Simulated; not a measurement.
# LaBi (Fm-3m): a series of runs

The runs below take LaBi through single point, with PBE.

All numbers are computed with an electronic-structure code; they aren't measurements. Logs are shortened: lines on timing, memory, paths and dates and some standing lists are left out, and cuts for length are marked.

## (1) The crystal as given

The structure is cubic, space group Fm-3m (No. 225). Conventional cell: a = 6.565 Å, b = 6.565 Å, c = 6.565 Å, α = 90.00°, β = 90.00°, γ = 90.00°. Bi (site symmetry m-3m) has 6 La at 3.28 Å as nearest neighbours. Around La (site symmetry m-3m) lie 6 Bi at 3.28 Å.

## (2) Single point, PBE

File input.yaml:

```yaml
crystal:
  lattice:
    - [0.0, 3.2825, 3.2825]
    - [3.2825, 0.0, 3.2825]
    - [3.2825, 3.2825, 0.0]
  atoms:
    - { symbol: Bi, position: [0.5, 0.5, 0.5] }
    - { symbol: La, position: [0.0, 0.0, 0.0] }
hamiltonian:
  xc: pbe
  pseudopotentials: { kind: paw }
kpoints:
  mp_grid: { grid: [7, 7, 7] }
scf:
  occupations: { method: gaussian, width: 0.018 }
output:
  forces: true
  stress: true
  eigenvalues: true
  write_density: true
  write_potential: true
  elf: true
  volumetric_format: npy
```

Potentials or basis: built-in PAW.

The run is started by

```sh
$ dft run input.yaml --threads 2 --pin off --max-ram 5632MiB --backend cpu --events-out ev --progress --plain --runs-dir out
```

The program printed:

```text
Warning: RAYON_NUM_THREADS=2 ignored (pool sized by the plan → 2); use --threads N
Engine: dft, aarch64-unknown-linux-gnu
Pseudopotentials: kind: paw
Pseudopotential: Bi, paw, valence charge 15, recommended cutoff 420 eV (normal), Bi.paw
Pseudopotential: La, paw, valence charge 11, recommended cutoff 420 eV (normal), La.paw
Functional definition: PBE
  parameter kappa = 0.804
  parameter beta = 0.06672455060314922
  exchange = pbe_x(kappa = kappa, mu = beta*pi^2/3)
  correlation = pbe_c(beta = beta)
Crystal: 2 atoms, lattice volume = 70.737 Å³
Basis set: ecut = 420 eV, 1411 PW (Γ), exchange–correlation on 64×64×64 points (8 copies of the dense FFT grid, shifted against one another)
Bands: 17, of which v1, the nominal top of the filled ones, is band 13 counted from 1 (12 counted from 0)
Symmetry: 48 space group operations
Space group: Fm-3m (ITA 225), of the structure as read, at distance tolerance 4.1e-5 Å
k-points: 20 of 343
Non-local potential: Bi, projectors of the file, l = 0: 2, l = 1: 2, l = 2: 2, l = 3: 2
Non-local potential: La, projectors of the file, l = 0: 3, l = 1: 2, l = 2: 2, l = 3: 3
PAW form: soft (Blöchl's): semilocal exchange-correlation on the pseudo side does not see the compensation charge
PAW one-centre angular grid: Bi, 590 points (default); XC on 64 Gauss nodes
PAW one-centre angular grid: La, 590 points (default); XC on 64 Gauss nodes
Initial density: superposition of atomic densities (neutral atoms: chi_scale 0, normalization atom), corrected by the library's trained network
Initial wavefunctions: pseudopotential atomic-orbital guess
Functional: x = pbe(κ = 0.804, μ = 0.2195149727645171), c = pbe(β = 0.06672455060314922)
SCF iter   1: F=—  HF=-18648.752054 eV  |F-HF|=—  |Δ(HF+E_count)|=         —  Δρ=1.42e-3  dr2=2.74e-3  ethr=1.77e-3  ⟨swp⟩=4.3  Hψ=1452  notcnv=0
preconditioner: auto → none  [insulator: Δε(μ)=0.278 eV  Ē_g=16.080 eV  σ=0.018 eV  W_gap=0.75  n_scr=14 (ndim 8)  ℏωp=21.6 eV  f_vac=0.000  D(μ)=1.75/eV (n_scr^D=14)  ε∞_Penn≈2.8]
SCF iter   2: F=—  HF=-18648.752354 eV  |F-HF|=—  |Δ(HF+E_count)|=   3.00e-4  Δρ=8.00e-4  dr2=1.00e-3  ethr=1.05e-5  ⟨swp⟩=3.1  Hψ=953  notcnv=0  defer=1
SCF iter   3: F=—  HF=-18648.752119 eV  |F-HF|=—  |Δ(HF+E_count)|=   2.35e-4  Δρ=3.36e-4  dr2=6.70e-5  ethr=3.85e-6  ⟨swp⟩=3.0  Hψ=681  notcnv=0  defer=1
SCF iter   4: F=—  HF=-18648.752172 eV  |F-HF|=—  |Δ(HF+E_count)|=   5.30e-5  Δρ=6.84e-5  dr2=5.62e-6  ethr=2.58e-7  ⟨swp⟩=2.2  Hψ=509  notcnv=0  defer=1
SCF iter   5: F=—  HF=-18648.752171 eV  |F-HF|=—  |Δ(HF+E_count)|=   1.15e-6  Δρ=1.90e-5  dr2=1.28e-7  ethr=2.16e-8  ⟨swp⟩=2.0  Hψ=516  notcnv=0  defer=1
SCF iter   6: F=-18648.752171 eV  HF=-18648.752171 eV  |F-HF|=1.12e-8  |Δ(HF+E_count)|=   3.85e-7  Δρ=3.34e-6  dr2=3.44e-9  ethr=3.85e-10  ⟨swp⟩=10.3  Hψ=2781  notcnv=0
SCF 1 converged in 6 iterations: F = -18648.752171 eV  dr2 = 3.44e-9
SCF converged after 6 iterations
Free energy (F): -18648.752171 eV
Harris-Foulkes:  -18648.752171 eV  (|F-HF|=1.12e-8)
Internal energy: -18648.751888 eV  (E = F + TS)
E sigma→0 (E₀):  -18648.752030 eV
Entropy (-TS):   -0.000283 eV (-0.142 meV/atom)
Fermi energy:    10.184062 eV
--- Per-component energies (eV) ---
  E_band       = -141.923898
  E_kinetic    = 496.284102
  E_local      = -1937.155089  (includes V_loc(G=0)·N_el)
  E_nonlocal   = 653.171834
  E_hartree    = 643.943574
  E_xc         = -290.226865
  E_vxc        = -291.605294  (∫ρ·V_xc dr)
  E_paw        = -16080.622950  (= ΣΔE_a)
  E_vpaw       = -350.506764  (= ΣTr[D̂ρ^β])
  E_aug_tail   = -0.000447  (compensation charges beyond the density's cutoff)
  E_ewald      = -2134.146045
  E_smearing   = -0.000283  (= −TS)
  E_closure    = 0.000000  (closes the sum)
  Σ components = -18648.752171   (vs F -18648.752171, Δ=0.00e0)
--- Forces (eV/Å), atoms counted from 1 ---
  atom   1  Bi     0.00000000    -0.00000000     0.00000000
  atom   2  La    -0.00000000     0.00000000    -0.00000000
  max |Σ_I F_I| component: 1.84e-28 eV/Å
--- Stress (GPa, compression-positive) ---
        2.265516      -0.000000       0.000000
        0.000000       2.265516      -0.000000
        0.000000      -0.000000       2.265516
  P = ⅓ Tr σ = 2.2655 GPa (22.655 kbar)
--- Band table (eV; the first three rows and the last of 20) ---
  k-point 0: bands = ["-22.4215", "-11.4043", "-11.4043", "-11.3527", "-11.3527", "-11.3527", "-6.0581", "-6.0581", "-6.0581", "-0.1710", "10.5346", "10.5346", "10.5346", "11.5200", "11.5200", "11.5200", "12.0295"]
  k-point 1: bands = ["-22.4184", "-11.4078", "-11.4078", "-11.3526", "-11.3516", "-11.3516", "-6.1279", "-6.0512", "-6.0512", "0.0143", "9.4354", "9.9412", "9.9412", "11.5226", "11.7150", "11.7150", "12.2010"]
  k-point 2: bands = ["-22.4114", "-11.4158", "-11.4158", "-11.3525", "-11.3489", "-11.3489", "-6.2750", "-6.0356", "-6.0356", "0.4494", "7.9917", "9.1459", "9.1459", "11.6337", "12.0223", "12.0223", "12.3181"]
  k-point 19: bands = ["-22.4022", "-11.4142", "-11.3959", "-11.3508", "-11.3476", "-11.3417", "-6.2280", "-6.2186", "-6.1106", "0.5238", "8.2911", "8.7824", "8.9996", "11.6983", "12.0031", "12.2145", "12.2426"]
```

Run time: 1.4 s. Hardware: 2 threads of Arm Neoverse V1, shared host; peak memory 0.35 GiB.

Results:

- Free energy: -18648.7522 eV
- Pressure: 2.3 GPa
- Band gap on the k mesh: none (metal or under the smearing width)

Levels at points of the mesh, in eV from the Fermi level:
| k point | band 10 | band 11 | band 12 | band 13 | band 14 | band 15 | band 16 | band 17 |
| --- | --- | --- | --- | --- | --- | --- | --- | --- |
| (0.00, 0.00, 0.00) | -10.36 | 0.35 | 0.35 | 0.35 | 1.34 | 1.34 | 1.34 | 1.85 |

Caveat: spin-orbit coupling is left out, which moves the levels of the heavy elements.

## (3) Single point, PBE

Changes to input.yaml since step 2:

```diff
@@ -14,3 +14,3 @@
 scf:
-  occupations: { method: gaussian, width: 0.018 }
+  occupations: { method: gaussian, width: 0.019 }
 output:
@@ -19,5 +19 @@
   eigenvalues: true
-  write_density: true
-  write_potential: true
-  elf: true
-  volumetric_format: npy
```

Potentials or basis: built-in PAW.

The run is started by

```sh
$ dft run input.yaml --threads 2 --pin off --max-ram 5632MiB --backend cpu --events-out ev --progress --plain --runs-dir out
```

The program printed:

```text
Warning: RAYON_NUM_THREADS=2 ignored (pool sized by the plan → 2); use --threads N
Engine: dft, aarch64-unknown-linux-gnu
Pseudopotentials: kind: paw
Pseudopotential: Bi, paw, valence charge 15, recommended cutoff 420 eV (normal), Bi.paw
Pseudopotential: La, paw, valence charge 11, recommended cutoff 420 eV (normal), La.paw
Functional definition: PBE
  parameter kappa = 0.804
  parameter beta = 0.06672455060314922
  exchange = pbe_x(kappa = kappa, mu = beta*pi^2/3)
  correlation = pbe_c(beta = beta)
Crystal: 2 atoms, lattice volume = 70.737 Å³
Basis set: ecut = 420 eV, 1411 PW (Γ), exchange–correlation on 64×64×64 points (8 copies of the dense FFT grid, shifted against one another)
Bands: 17, of which v1, the nominal top of the filled ones, is band 13 counted from 1 (12 counted from 0)
Symmetry: 48 space group operations
Space group: Fm-3m (ITA 225), of the structure as read, at distance tolerance 4.1e-5 Å
k-points: 20 of 343
Non-local potential: Bi, projectors of the file, l = 0: 2, l = 1: 2, l = 2: 2, l = 3: 2
Non-local potential: La, projectors of the file, l = 0: 3, l = 1: 2, l = 2: 2, l = 3: 3
PAW form: soft (Blöchl's): semilocal exchange-correlation on the pseudo side does not see the compensation charge
PAW one-centre angular grid: Bi, 590 points (default); XC on 64 Gauss nodes
PAW one-centre angular grid: La, 590 points (default); XC on 64 Gauss nodes
Initial density: superposition of atomic densities (neutral atoms: chi_scale 0, normalization atom), corrected by the library's trained network
Initial wavefunctions: pseudopotential atomic-orbital guess
Functional: x = pbe(κ = 0.804, μ = 0.2195149727645171), c = pbe(β = 0.06672455060314922)
SCF iter   1: F=—  HF=-18648.752070 eV  |F-HF|=—  |Δ(HF+E_count)|=         —  Δρ=1.42e-3  dr2=2.74e-3  ethr=1.77e-3  ⟨swp⟩=4.2  Hψ=1450  notcnv=0
preconditioner: auto → none  [insulator: Δε(μ)=0.278 eV  Ē_g=16.080 eV  σ=0.019 eV  W_gap=0.75  n_scr=14 (ndim 8)  ℏωp=21.6 eV  f_vac=0.000  D(μ)=1.66/eV (n_scr^D=14)  ε∞_Penn≈2.8]
SCF iter   2: F=—  HF=-18648.752371 eV  |F-HF|=—  |Δ(HF+E_count)|=   3.01e-4  Δρ=8.00e-4  dr2=1.00e-3  ethr=1.05e-5  ⟨swp⟩=3.1  Hψ=953  notcnv=0  defer=1
SCF iter   3: F=—  HF=-18648.752135 eV  |F-HF|=—  |Δ(HF+E_count)|=   2.36e-4  Δρ=3.36e-4  dr2=6.70e-5  ethr=3.85e-6  ⟨swp⟩=3.0  Hψ=681  notcnv=0  defer=1
SCF iter   4: F=—  HF=-18648.752188 eV  |F-HF|=—  |Δ(HF+E_count)|=   5.24e-5  Δρ=6.84e-5  dr2=5.62e-6  ethr=2.58e-7  ⟨swp⟩=2.1  Hψ=503  notcnv=0  defer=1
SCF iter   5: F=—  HF=-18648.752187 eV  |F-HF|=—  |Δ(HF+E_count)|=   1.16e-6  Δρ=1.90e-5  dr2=1.28e-7  ethr=2.16e-8  ⟨swp⟩=2.0  Hψ=524  notcnv=0  defer=1
SCF iter   6: F=-18648.752187 eV  HF=-18648.752187 eV  |F-HF|=1.12e-8  |Δ(HF+E_count)|=   3.85e-7  Δρ=3.34e-6  dr2=3.44e-9  ethr=3.85e-10  ⟨swp⟩=6.3  Hψ=1720  notcnv=0
SCF 1 converged in 6 iterations: F = -18648.752187 eV  dr2 = 3.44e-9
SCF converged after 6 iterations
Free energy (F): -18648.752187 eV
Harris-Foulkes:  -18648.752187 eV  (|F-HF|=1.12e-8)
Internal energy: -18648.751888 eV  (E = F + TS)
E sigma→0 (E₀):  -18648.752038 eV
Entropy (-TS):   -0.000299 eV (-0.149 meV/atom)
Fermi energy:    10.184539 eV
--- Per-component energies (eV) ---
  E_band       = -141.923900
  E_kinetic    = 496.284102
  E_local      = -1937.155095  (includes V_loc(G=0)·N_el)
  E_nonlocal   = 653.171839
  E_hartree    = 643.943577
  E_xc         = -290.226865
  E_vxc        = -291.605293  (∫ρ·V_xc dr)
  E_paw        = -16080.622952  (= ΣΔE_a)
  E_vpaw       = -350.506766  (= ΣTr[D̂ρ^β])
  E_aug_tail   = -0.000447  (compensation charges beyond the density's cutoff)
  E_ewald      = -2134.146045
  E_smearing   = -0.000299  (= −TS)
  E_closure    = 0.000000  (closes the sum)
  Σ components = -18648.752187   (vs F -18648.752187, Δ=0.00e0)
--- Forces (eV/Å), atoms counted from 1 ---
  atom   1  Bi     0.00000000    -0.00000000     0.00000000
  atom   2  La    -0.00000000     0.00000000     0.00000000
  max |Σ_I F_I| component: 5.26e-29 eV/Å
--- Stress (GPa, compression-positive) ---
        2.265517       0.000000      -0.000000
       -0.000000       2.265517       0.000000
       -0.000000       0.000000       2.265517
  P = ⅓ Tr σ = 2.2655 GPa (22.655 kbar)
--- Band table (eV; the first three rows and the last of 20) ---
  k-point 0: bands = ["-22.4215", "-11.4043", "-11.4043", "-11.3527", "-11.3527", "-11.3527", "-6.0581", "-6.0581", "-6.0581", "-0.1710", "10.5346", "10.5346", "10.5346", "11.5200", "11.5200", "11.5200", "12.0295"]
  k-point 1: bands = ["-22.4184", "-11.4078", "-11.4078", "-11.3526", "-11.3516", "-11.3516", "-6.1279", "-6.0512", "-6.0512", "0.0143", "9.4354", "9.9412", "9.9412", "11.5226", "11.7150", "11.7150", "12.2010"]
  k-point 2: bands = ["-22.4114", "-11.4158", "-11.4158", "-11.3525", "-11.3489", "-11.3489", "-6.2750", "-6.0356", "-6.0356", "0.4494", "7.9917", "9.1459", "9.1459", "11.6337", "12.0223", "12.0223", "12.3181"]
  k-point 19: bands = ["-22.4022", "-11.4142", "-11.3959", "-11.3508", "-11.3476", "-11.3417", "-6.2280", "-6.2186", "-6.1106", "0.5238", "8.2911", "8.7824", "8.9996", "11.6983", "12.0031", "12.2145", "12.2426"]
```

Wall time 1.1 s (2 threads of Arm Neoverse V1, shared host); peak memory 0.35 GiB.

Results:

```yaml
Free_energy: -18648.7522 eV
Pressure: 2.3 GPa
Band_gap_on_the_k_mesh: none (metal or under the smearing width)
```

Caveat: spin-orbit coupling is left out, which moves the levels of the heavy elements.

## (4) Single point, PBE

Changes to input.yaml since step 3:

```diff
@@ -14,3 +14,3 @@
 scf:
-  occupations: { method: gaussian, width: 0.019 }
+  occupations: { method: gaussian, width: 0.02 }
 output:
@@ -19 +19,5 @@
   eigenvalues: true
+  write_density: true
+  write_potential: true
+  elf: true
+  volumetric_format: npy
```

The run is started by

```sh
$ dft run input.yaml --threads 2 --pin off --max-ram 5632MiB --backend cpu --events-out ev --progress --plain --runs-dir out
```

It took 1.4 s on 2 threads of Arm Neoverse V1, shared host; peak memory 0.35 GiB.

It converged, with:

- Free energy: -18648.7522 eV
- Pressure: 2.3 GPa
- Band gap on the k mesh: none (metal or under the smearing width)

Levels at points of the mesh, in eV from the Fermi level:
| k point | band 11 | band 12 | band 13 | band 14 | band 15 | band 16 |
| --- | --- | --- | --- | --- | --- | --- |
| (0.00, 0.00, 0.00) | 0.35 | 0.35 | 0.35 | 1.33 | 1.33 | 1.33 |

Caveat: spin-orbit coupling is left out, which moves the levels of the heavy elements.

## (5) Single point, PBE

Changes to input.yaml since step 4:

```diff
@@ -14,3 +14,3 @@
 scf:
-  occupations: { method: gaussian, width: 0.02 }
+  occupations: { method: gaussian, width: 0.021 }
 output:
@@ -19,5 +19 @@
   eigenvalues: true
-  write_density: true
-  write_potential: true
-  elf: true
-  volumetric_format: npy
```

Potentials or basis: built-in PAW.

The run is started by

```sh
$ dft run input.yaml --threads 2 --pin off --max-ram 5632MiB --backend cpu --events-out ev --progress --plain --runs-dir out
```

The program printed:

```text
Warning: RAYON_NUM_THREADS=2 ignored (pool sized by the plan → 2); use --threads N
Engine: dft, aarch64-unknown-linux-gnu
Pseudopotentials: kind: paw
Pseudopotential: Bi, paw, valence charge 15, recommended cutoff 420 eV (normal), Bi.paw
Pseudopotential: La, paw, valence charge 11, recommended cutoff 420 eV (normal), La.paw
Functional definition: PBE
  parameter kappa = 0.804
  parameter beta = 0.06672455060314922
  exchange = pbe_x(kappa = kappa, mu = beta*pi^2/3)
  correlation = pbe_c(beta = beta)
Crystal: 2 atoms, lattice volume = 70.737 Å³
Basis set: ecut = 420 eV, 1411 PW (Γ), exchange–correlation on 64×64×64 points (8 copies of the dense FFT grid, shifted against one another)
Bands: 17, of which v1, the nominal top of the filled ones, is band 13 counted from 1 (12 counted from 0)
Symmetry: 48 space group operations
Space group: Fm-3m (ITA 225), of the structure as read, at distance tolerance 4.1e-5 Å
k-points: 20 of 343
Non-local potential: Bi, projectors of the file, l = 0: 2, l = 1: 2, l = 2: 2, l = 3: 2
Non-local potential: La, projectors of the file, l = 0: 3, l = 1: 2, l = 2: 2, l = 3: 3
PAW form: soft (Blöchl's): semilocal exchange-correlation on the pseudo side does not see the compensation charge
PAW one-centre angular grid: Bi, 590 points (default); XC on 64 Gauss nodes
PAW one-centre angular grid: La, 590 points (default); XC on 64 Gauss nodes
Initial density: superposition of atomic densities (neutral atoms: chi_scale 0, normalization atom), corrected by the library's trained network
Initial wavefunctions: pseudopotential atomic-orbital guess
Functional: x = pbe(κ = 0.804, μ = 0.2195149727645171), c = pbe(β = 0.06672455060314922)
SCF iter   1: F=—  HF=-18648.752101 eV  |F-HF|=—  |Δ(HF+E_count)|=         —  Δρ=1.42e-3  dr2=2.74e-3  ethr=1.77e-3  ⟨swp⟩=4.2  Hψ=1447  notcnv=0
preconditioner: auto → none  [insulator: Δε(μ)=0.278 eV  Ē_g=16.080 eV  σ=0.021 eV  W_gap=0.75  n_scr=14 (ndim 8)  ℏωp=21.6 eV  f_vac=0.000  D(μ)=1.50/eV (n_scr^D=14)  ε∞_Penn≈2.8]
SCF iter   2: F=—  HF=-18648.752403 eV  |F-HF|=—  |Δ(HF+E_count)|=   3.01e-4  Δρ=8.00e-4  dr2=1.00e-3  ethr=1.05e-5  ⟨swp⟩=3.1  Hψ=948  notcnv=0  defer=1
SCF iter   3: F=—  HF=-18648.752167 eV  |F-HF|=—  |Δ(HF+E_count)|=   2.36e-4  Δρ=3.36e-4  dr2=6.70e-5  ethr=3.85e-6  ⟨swp⟩=3.0  Hψ=681  notcnv=0  defer=1
SCF iter   4: F=—  HF=-18648.752219 eV  |F-HF|=—  |Δ(HF+E_count)|=   5.23e-5  Δρ=6.84e-5  dr2=5.62e-6  ethr=2.58e-7  ⟨swp⟩=2.1  Hψ=503  notcnv=0  defer=1
SCF iter   5: F=—  HF=-18648.752218 eV  |F-HF|=—  |Δ(HF+E_count)|=   1.15e-6  Δρ=1.90e-5  dr2=1.28e-7  ethr=2.16e-8  ⟨swp⟩=2.0  Hψ=525  notcnv=0  defer=1
SCF iter   6: F=-18648.752218 eV  HF=-18648.752218 eV  |F-HF|=1.12e-8  |Δ(HF+E_count)|=   3.86e-7  Δρ=3.34e-6  dr2=3.43e-9  ethr=3.85e-10  ⟨swp⟩=6.3  Hψ=1708  notcnv=0
SCF 1 converged in 6 iterations: F = -18648.752218 eV  dr2 = 3.43e-9
SCF converged after 6 iterations
Free energy (F): -18648.752218 eV
Harris-Foulkes:  -18648.752218 eV  (|F-HF|=1.12e-8)
Internal energy: -18648.751888 eV  (E = F + TS)
E sigma→0 (E₀):  -18648.752053 eV
Entropy (-TS):   -0.000330 eV (-0.165 meV/atom)
Fermi energy:    10.185493 eV
--- Per-component energies (eV) ---
  E_band       = -141.923901
  E_kinetic    = 496.284102
  E_local      = -1937.155096  (includes V_loc(G=0)·N_el)
  E_nonlocal   = 653.171839
  E_hartree    = 643.943577
  E_xc         = -290.226865
  E_vxc        = -291.605293  (∫ρ·V_xc dr)
  E_paw        = -16080.622953  (= ΣΔE_a)
  E_vpaw       = -350.506766  (= ΣTr[D̂ρ^β])
  E_aug_tail   = -0.000447  (compensation charges beyond the density's cutoff)
  E_ewald      = -2134.146045
  E_smearing   = -0.000330  (= −TS)
  E_closure    = 0.000000  (closes the sum)
  Σ components = -18648.752218   (vs F -18648.752218, Δ=0.00e0)
--- Forces (eV/Å), atoms counted from 1 ---
  atom   1  Bi     0.00000000    -0.00000000     0.00000000
  atom   2  La    -0.00000000     0.00000000     0.00000000
  max |Σ_I F_I| component: 6.85e-29 eV/Å
--- Stress (GPa, compression-positive) ---
        2.265517      -0.000000      -0.000000
       -0.000000       2.265517       0.000000
        0.000000      -0.000000       2.265517
  P = ⅓ Tr σ = 2.2655 GPa (22.655 kbar)
--- Band table (eV; the first three rows and the last of 20) ---
  k-point 0: bands = ["-22.4215", "-11.4043", "-11.4043", "-11.3527", "-11.3527", "-11.3527", "-6.0581", "-6.0581", "-6.0581", "-0.1710", "10.5346", "10.5346", "10.5346", "11.5200", "11.5200", "11.5200", "12.0295"]
  k-point 1: bands = ["-22.4184", "-11.4078", "-11.4078", "-11.3526", "-11.3516", "-11.3516", "-6.1279", "-6.0512", "-6.0512", "0.0143", "9.4354", "9.9412", "9.9412", "11.5226", "11.7150", "11.7150", "12.2010"]
  k-point 2: bands = ["-22.4114", "-11.4158", "-11.4158", "-11.3525", "-11.3489", "-11.3489", "-6.2750", "-6.0356", "-6.0356", "0.4494", "7.9917", "9.1459", "9.1459", "11.6337", "12.0223", "12.0223", "12.3181"]
  k-point 19: bands = ["-22.4022", "-11.4142", "-11.3959", "-11.3508", "-11.3476", "-11.3417", "-6.2280", "-6.2186", "-6.1106", "0.5238", "8.2911", "8.7824", "8.9996", "11.6983", "12.0031", "12.2145", "12.2426"]
```

Wall time 1.1 s (2 threads of Arm Neoverse V1, shared host); peak memory 0.35 GiB.

Results:

```
Free energy            : -18648.7522 eV
Pressure               : 2.3 GPa
Band gap on the k mesh : none (metal or under the smearing width)
```

Levels at points of the mesh, in eV from the Fermi level:
```
           k point  band 10  band 11  band 12  band 13  band 14  band 15  band 16  band 17
(0.00, 0.00, 0.00)   -10.36     0.35     0.35     0.35     1.33     1.33     1.33     1.84
```

Caveat: spin-orbit coupling is left out, which moves the levels of the heavy elements.

## (6) Summary

```tsv
smearing	gap on the mesh (eV)	pressure (GPa)
gaussian 0.018 eV	none	2.3
gaussian 0.019 eV	none	2.3
gaussian 0.02 eV	none	2.3
gaussian 0.021 eV	none	2.3
```

Alike in all rows: task single point; level PBE; potentials or basis built-in PAW; no spin polarisation; cell as given; k mesh 7 × 7 × 7; cutoff (eV) 420.

Every run on the cell as given and a fine mesh finds a metal.

Caveats: spin-orbit coupling is left out, which moves the levels of the heavy elements.

Total energies depend on the potentials used, so only differences within one code and one set of settings carry meaning.
